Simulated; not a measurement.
SiO2:

```
Si O
1.0
     3.97557    2.29530    2.61654
    -3.97557    2.29530    2.61654
     0.00000   -4.59060    2.61654
Si O
3 6
Cartesian
  -0.8574 -1.4851 3.9248
  -0.8574 1.4851 3.9248
  1.7148 0.0000 3.9248
  -1.3237 2.2953 2.6165
  2.6496 -0.0013 2.6165
  -1.3259 -2.2940 2.6165
  0.7574 1.3118 3.9248
  0.7574 -1.3118 3.9248
  -1.5148 0.0000 3.9248
```

The cell comes from a database or a generator and needn't be the stable form of this composition.

- Program: an electronic-structure code
- Task: single point
- Functional: PBE
- Potentials or basis: all-electron LAPW, scalar-relativistic
- Cutoff: 558 eV (chosen from the basis error)
- Basis error allowed: 0.001 eV/atom
- k mesh: 5 × 5 × 5
- Occupations: fermi-dirac, width 0.05 eV
- Spin: no spin polarisation

On this cell: pressure 4.1 GPa; largest force 0.419 eV/Å; band gap on the k mesh 5.71 eV, indirect (least direct gap 5.73 eV).

The same run follows on a disturbed copy (atoms moved at random, drawn with an rms of 0.05 Å):

```
Si O
1.0
     3.97557    2.29530    2.61654
    -3.97557    2.29530    2.61654
     0.00000   -4.59060    2.61654
Si O
3 6
Direct
  0.29809 0.51104 0.71716
  0.50199 0.72280 0.28192
  0.72500 0.28199 0.50598
  0.32883 0.66441 0.99771
  0.65689 0.99418 0.31737
  0.00316 0.33678 0.66226
  0.69334 0.49740 0.31900
  0.49368 0.31114 0.69276
  0.31652 0.69124 0.50483
```

Task: What does the disturbed cell give?

Result: The energy moves by +57.1 meV/atom; pressure 5.8 GPa; largest force 4.346 eV/Å; band gap on the k mesh 5.65 eV, indirect (least direct gap 5.71 eV).

Forces in eV/Å, atoms in the order of the input:
```
Si  -0.451 -1.591 -2.326
Si   2.221 -2.255 -2.523
Si  -1.518 -0.477 -1.922
O   -0.523 -0.934  1.391
O   -1.389  1.528  3.824
O    1.268 -0.037  1.559
O   -1.260  1.122 -0.152
O    2.870  0.664  0.096
O   -1.218  1.980  0.054
```

Stress tensor (GPa, compression positive):
```
 4.20 -2.69 -0.33
-2.69  6.55  0.71
-0.33  0.71  6.57
```

Caveats: an odd mesh through Γ misses points on the zone boundary, where band edges often lie.

Cost: of two timed runs behind this (PBE single point; inputs of 9 atoms), the shorter needed 29 s of wall time and the longer 1.9 min, on 8 threads of Intel Xeon Platinum 8259CL (Skylake/Cascade Lake). Launch command: `dft run input.yaml --threads 8 --pin off --max-ram 24576MiB --backend cpu --events-out ev --progress --plain --runs-dir out`. The hosts were shared, and the program was a development build.
